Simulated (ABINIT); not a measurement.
# NiO2 (C2/m) in ABINIT: single point with PBE

Aim: the single point of NiO2 with PBE.

All numbers are computed with ABINIT 10.8.3 (patched build); they aren't measurements. Logs are shortened: lines on timing, memory, paths and dates and some standing lists are left out, and cuts for length are marked. The log counts tension as positive stress, the text compression.

**1. The structure**

It takes space group C2/m (No. 12, monoclinic). Conventional cell: a = 4.875 Å, b = 2.814 Å, c = 4.802 Å, α = 90.00°, β = 109.55°, γ = 90.00°. Ni (site symmetry 2/m) has 6 O at 1.92 to 1.95 Å as nearest neighbours. O (site symmetry m) has 3 Ni at 1.92 to 1.95 Å as nearest neighbours.

**2. Single point, PBE, collinear spin, ferromagnetic start**

run.abi reads:

```
# Pseudopotentials
pp_dirpath "./"
pseudos "Ni.GGA_PBE-JTH.xml, O.GGA_PBE-JTH.xml"

# Structure
acell 5.3188895625 5.3188895625 9.0749907722
rprim
     0.8660802823    -0.4999049355     0.0000000000
     0.8660802823     0.4999049355     0.0000000000
    -0.3346999440     0.0000000000     0.9423247569
ntypat 2
znucl 28 8
natom 3
typat 1 2 2
xred
     0.0000000000     0.0000000000     0.0000000000
     0.2620000000     0.2620000000     0.7690000000
     0.7380000000     0.7380000000     0.2310000000
chkprim 0
chksymtnons 0
tolsym 1.0e-6

# Plane-wave basis
ecut 41.0
pawecutdg 63.0
pawxcdev 0

# k points
kptopt 1
ngkpt 11 11 6
nshiftk 1
shiftk 0.0 0.0 0.0

# Exchange and correlation
ixc 11

# Bands and occupations
nband 20
occopt 3
tsmear 0.00183747

# Spin
nsppol 2
spinat
     0.0000000000     0.0000000000     2.5000000000
     0.0000000000     0.0000000000     0.0000000000
     0.0000000000     0.0000000000     0.0000000000

# SCF cycle
nstep 100
tolvrs 1.0e-9

# Output
iomode 3
prtwf 0
prtden 0
prteig 0
prtebands 0
```

Potentials or basis: JTH PAW PBE v2.0.

Run with:

```bash
mpirun --bind-to none -np 4 abinit run.abi > log 2>&1
```

run.abo:

```text
.Version 10.8.3 of ABINIT
 Symmetries : space group C2/m (# 12); Bravais mC (1-face-center monocl.)
================================================================================
 Values of the parameters that define the memory need of the present run
     intxc =       0    ionmov =       0      iscf =      17    lmnmax =      18
     lnmax =       6     mgfft =      54  mpssoang =       3    mqgrid =    3056
     natom =       3  nloc_mem =       2    nspden =       2   nspinor =       1
    nsppol =       2      nsym =       4    n1xccc =       1    ntypat =       2
    occopt =       3   xclevel =       2
       mpw =        2660          nfft =       55296          nkpt =         204
Pmy_natom=         1
 PAW method is used; the additional fine FFT grid is defined by:
   mgfftf=        72    nfftf =    115200
================================================================================
================================================================================

--------------------------------------------------------------------------------
------------- Echo of variables that govern the present computation ------------
--------------------------------------------------------------------------------
 -outvars: echo values of preprocessed input variables --------
            acell      5.3188895625E+00  5.3188895625E+00  9.0749907722E+00 Bohr
              amu      5.86900000E+01  1.59994000E+01
          chkprim           0
      chksymtnons           0
             ecut      4.10000000E+01 Hartree
                       outvar_i_n : Printing only first  50 k-points.
              ixc          11
                       outvar_i_n : Printing only first  50 k-points.
         kptrlatt       11    0    0      0   11    0      0    0    6
          kptrlen      5.44499446E+01
            natom           3
            nband          20
            ngfft          32      32      54
          ngfftdg          40      40      72
             nkpt         204
           nspden           2
           nsppol           2
            nstep         100
             nsym           4
           ntypat           2
                       prtocc : prtvol=0, do not print more k-points.
                       1.000000  1.000000  1.000000  1.000000  1.000000  1.000000
                       1.000000  1.000000  1.000000  1.000000  1.000000  1.000000
                       1.000000  1.000000  1.000000  0.000000  0.000000  0.000000
                       0.000000  0.000000
                       1.000000  1.000000  1.000000  1.000000  1.000000  1.000000
                       1.000000  1.000000  1.000000  1.000000  1.000000  1.000000
                       1.000000  1.000000  1.000000  0.000000  0.000000  0.000000
                       0.000000  0.000000
                       1.000000  1.000000  1.000000  1.000000  1.000000  1.000000
                       1.000000  1.000000  1.000000  1.000000  1.000000  1.000000
                       1.000000  1.000000  1.000000  0.000000  0.000000  0.000000
                       0.000000  0.000000
                       1.000000  1.000000  1.000000  1.000000  1.000000  1.000000
                       1.000000  1.000000  1.000000  1.000000  1.000000  1.000000
                       1.000000  1.000000  1.000000  0.000000  0.000000  0.000000
                       0.000000  0.000000
                       1.000000  1.000000  1.000000  1.000000  1.000000  1.000000
[... 168 lines left out ...]
                       1.000000  1.000000  1.000000  1.000000  1.000000  1.000000
                       1.000000  1.000000  1.000000  0.000000  0.000000  0.000000
                       0.000000  0.000000
                       1.000000  1.000000  1.000000  1.000000  1.000000  1.000000
                       1.000000  1.000000  1.000000  1.000000  1.000000  1.000000
                       1.000000  1.000000  1.000000  0.000000  0.000000  0.000000
                       0.000000  0.000000
                       1.000000  1.000000  1.000000  1.000000  1.000000  1.000000
                       1.000000  1.000000  1.000000  1.000000  1.000000  1.000000
                       1.000000  1.000000  1.000000  0.000000  0.000000  0.000000
                       0.000000  0.000000
                       1.000000  1.000000  1.000000  1.000000  1.000000  1.000000
                       1.000000  1.000000  1.000000  1.000000  1.000000  1.000000
                       1.000000  1.000000  1.000000  0.000000  0.000000  0.000000
                       0.000000  0.000000
                       prtocc : prtvol=0, do not print more k-points.
           occopt           3
        pawecutdg      6.30000000E+01 Hartree
         pawxcdev           0
           prtden           0
        prtebands           0
           prteig           0
            prtwf           0
            rprim      8.6608028230E-01 -4.9990493550E-01  0.0000000000E+00
[... 151 lines left out ...]
    1 Ni   1.81432     7.849878     7.849878     15.699756    -0.000000
    2  O   1.41465     2.218384     2.218383      4.436767     0.000000
    3  O   1.41465     2.218384     2.218383      4.436767     0.000000
 ------------------------------------------------------------------------------------------------------------
  Sum:                12.286645    12.286645     24.573290     0.000000
 Total magnetization (from the atomic spheres):                0.000000
 Total magnetization (exact up - dn):                          0.000000

================================================================================

 ----iterations are completed or convergence reached----

 Mean square residual over all n,k,spin=   24.502E-08; max=  60.875E-05
 reduced coordinates (array xred) for    3 atoms
       0.000000000000      0.000000000000      0.000000000000
       0.262000000000      0.262000000000      0.769000000000
       0.738000000000      0.738000000000      0.231000000000
 rms dE/dt=  1.4095E-01; max dE/dt=  2.9773E-01; dE/dt below (all hartree)
    1       0.000000000000      0.000000000000      0.000000000000
    2       0.019521052994      0.019521052994     -0.297730648113
    3      -0.019521052994     -0.019521052994      0.297730648113

 cartesian coordinates (angstrom) at end:
    1      0.00000000000000     0.00000000000000     0.00000000000000
    2      0.04132396658087    -0.00000000000000     3.47996010945536
    3      3.22675375097859    -0.00000000000000     1.04534562455681

 cartesian forces (hartree/bohr) at end:
    1     -0.00000000000000    -0.00000000000000    -0.00000000000000
    2     -0.00423764055363     0.00000000000000     0.03331068189641
    3      0.00423764055363    -0.00000000000000    -0.03331068189641
 frms,max,avg= 1.5829362E-02 3.3310682E-02   0.000E+00  0.000E+00  0.000E+00 h/b

 cartesian forces (eV/Angstrom) at end:
    1     -0.00000000000000    -0.00000000000000    -0.00000000000000
    2     -0.21790823863696     0.00000000000000     1.71290413332138
    3      0.21790823863696    -0.00000000000000    -1.71290413332138
 frms,max,avg= 8.1397851E-01 1.7129041E+00   0.000E+00  0.000E+00  0.000E+00 e/A
 length scales=  5.318889562500  5.318889562500  9.074990772200 bohr
              =  2.814635141875  2.814635141875  4.802278302545 angstroms
 Fermi (or HOMO) energy (hartree) =   0.15533   Average Vxc (hartree)=  -0.40316
 Magnetization (Bohr magneton)=  1.26284760E-10
 Total spin up =  1.50000000E+01   Total spin down =  1.50000000E+01
 Eigenvalues (hartree) for nkpt= 204  k points, SPIN UP:
 kpt#   1, nband= 20, wtk=  0.00138, kpt=  0.0000  0.0000  0.0000 (reduced coord)
  -3.68290   -2.22714   -2.22599   -2.22241   -0.55756   -0.48501   -0.06794   -0.03196
  -0.02905    0.06927    0.07080    0.11039    0.11288    0.11741    0.12517    0.20858
   0.21288    0.40956    0.54274    0.71101
      occupation numbers for kpt#   1
   1.00000    1.00000    1.00000    1.00000    1.00000    1.00000    1.00000    1.00000
   1.00000    1.00000    1.00000    1.00000    1.00000    1.00000    1.00000    0.00000
   0.00000    0.00000    0.00000    0.00000
 prteigrs : prtvol=0 or 1, do not print more k-points.

 Eigenvalues (hartree) for nkpt= 204  k points, SPIN DOWN:
 kpt#   1, nband= 20, wtk=  0.00138, kpt=  0.0000  0.0000  0.0000 (reduced coord)
  -3.68290   -2.22714   -2.22599   -2.22241   -0.55756   -0.48501   -0.06794   -0.03196
  -0.02905    0.06927    0.07080    0.11039    0.11288    0.11741    0.12517    0.20858
   0.21288    0.40956    0.54274    0.71101
      occupation numbers for kpt#   1
   1.00000    1.00000    1.00000    1.00000    1.00000    1.00000    1.00000    1.00000
   1.00000    1.00000    1.00000    1.00000    1.00000    1.00000    1.00000    0.00000
   0.00000    0.00000    0.00000    0.00000
 prteigrs : prtvol=0 or 1, do not print more k-points.

--- !EnergyTerms
iteration_state     : {dtset: 1, }
comment             : Components of total free energy in Hartree
kinetic             :  4.35160310216007E+01
hartree             :  7.42762479892682E+01
xc                  : -1.24289667534893E+01
Ewald energy        : -1.03470289640709E+02
psp_core            :  4.46455376198215E+00
local_psp           : -2.06049199943713E+02
PAW spherical_terms : -3.39228129654915E+00
internal            : -2.03083904861609E+02
'-kT*entropy'       : -5.30939766232267E-07
total_energy        : -2.03083905392549E+02
total_energy_eV     : -5.52619458997890E+03
...

--- !EnergyTermsDC
iteration_state     : {dtset: 1, }
comment             : '"Double-counting" decomposition of free energy'
band_energy         : -2.20244995604218E+01
Ewald energy        : -1.03470289640709E+02
psp_core            :  4.46455376198215E+00
xc_dc               : -7.05497942595091E+01
PAW spherical_terms : -1.15038739607903E+01
internal            : -2.03083903659448E+02
'-kT*entropy'       : -5.30939766232267E-07
total_energy_dc     : -2.03083904190387E+02
total_energy_dc_eV  : -5.52619455726643E+03
...

--- !EnergyTermsWithPAWCore
iteration_state     : {dtset: 1, }
comment             : 'Components of total free energy, including PAW core contributions'
Total energy        : -1.67123566023085E+03
Total energy DC     : -1.67123565902869E+03
Total energy (eV)   : -4.54766390585988E+04
Total energy DC (eV): -4.54766390258863E+04
...

 Cartesian components of stress tensor (hartree/bohr^3)
  sigma(1 1)=  2.60165425E-04  sigma(3 2)=  0.00000000E+00
  sigma(2 2)=  2.10627125E-04  sigma(3 1)= -7.82236855E-05
  sigma(3 3)=  4.95679750E-04  sigma(2 1)=  0.00000000E+00

-Cartesian components of stress tensor (GPa)         [Pressure= -9.4782E+00 GPa]
- sigma(1 1)=  7.65433108E+00  sigma(3 2)=  0.00000000E+00
- sigma(2 2)=  6.19686397E+00  sigma(3 1)= -2.30142028E+00
- sigma(3 3)=  1.45834017E+01  sigma(2 1)=  0.00000000E+00

== END DATASET(S) ==============================================================
================================================================================

 -outvars: echo values of variables after computation  --------
            acell      5.3188895625E+00  5.3188895625E+00  9.0749907722E+00 Bohr
           etotal     -2.0308390419E+02
            fcart     -0.0000000000E+00 -0.0000000000E+00 -0.0000000000E+00
                      -4.2376405536E-03  5.9766349923E-19  3.3310681896E-02
                       4.2376405536E-03 -5.9766349923E-19 -3.3310681896E-02
            rprim      8.6608028230E-01 -4.9990493550E-01  0.0000000000E+00
                       8.6608028230E-01  4.9990493550E-01  0.0000000000E+00
                      -3.3469994400E-01  0.0000000000E+00  9.4232475690E-01
           strten      2.6016542546E-04  2.1062712537E-04  4.9567974959E-04
                       0.0000000000E+00 -7.8223685539E-05  0.0000000000E+00
           xangst      0.0000000000E+00  0.0000000000E+00  0.0000000000E+00
                       4.1323966581E-02 -2.7686639357E-17  3.4799601095E+00
                       3.2267537510E+00 -1.4856477762E-16  1.0453456246E+00
             xred      0.0000000000E+00  0.0000000000E+00  0.0000000000E+00
                       2.6200000000E-01  2.6200000000E-01  7.6900000000E-01
                       7.3800000000E-01  7.3800000000E-01  2.3100000000E-01
 Calculation completed.
```

Run time: 4.9 min. Hardware: 4 MPI ranks of Arm Neoverse V2, shared host; peak memory 1.2 GiB.

Results:

```yaml
Free_energy: -5526.1946 eV
Pressure: -9.5 GPa
Largest_force: 1.727 eV/Å
Band_gap_on_the_k_mesh: 0.74 eV, indirect (least direct gap 0.89 eV)
Net_moment: 0.00 μB per cell
Valence_electrons_inside_the_program's_atomic_spheres: Ni 15.70; O 4.44
```

Forces in eV/Å, atoms in the order of the input:
```
Ni   0.000  0.000  0.000
O   -0.218  0.000  1.713
O    0.218  0.000 -1.713
```

Stress tensor (GPa, compression positive):
```
 -7.65   0.00   2.30
  0.00  -6.20   0.00
  2.30   0.00 -14.58
```

Levels at points of the mesh, in eV from the valence-band top:
Spin up:
```
           k point  band 13  band 14  band 15  band 16  band 17  band 18
(0.00, 0.00, 0.00)    -0.74    -0.61    -0.40     1.87     1.99     7.34
(0.00, 0.00, 0.50)    -0.91    -0.82    -0.30     1.92     2.06     9.04
```
Spin down:
| k point | band 12 | band 13 | band 14 | band 15 | band 16 | band 17 | band 18 | band 19 |
| --- | --- | --- | --- | --- | --- | --- | --- | --- |
| (0.00, 0.00, 0.00) | -0.80 | -0.74 | -0.61 | -0.40 | 1.87 | 1.99 | 7.34 | 10.96 |
| (0.00, 0.00, 0.50) | -1.88 | -0.91 | -0.82 | -0.30 | 1.92 | 2.06 | 9.04 | 10.25 |

Caveat: the starting moments collapsed, and a magnetic state may lie lower; an odd mesh through Γ misses points on the zone boundary, where band edges often lie; forces of over 1 eV/Å show positions far from the minimum, so gaps and moduli don't describe the material at rest.
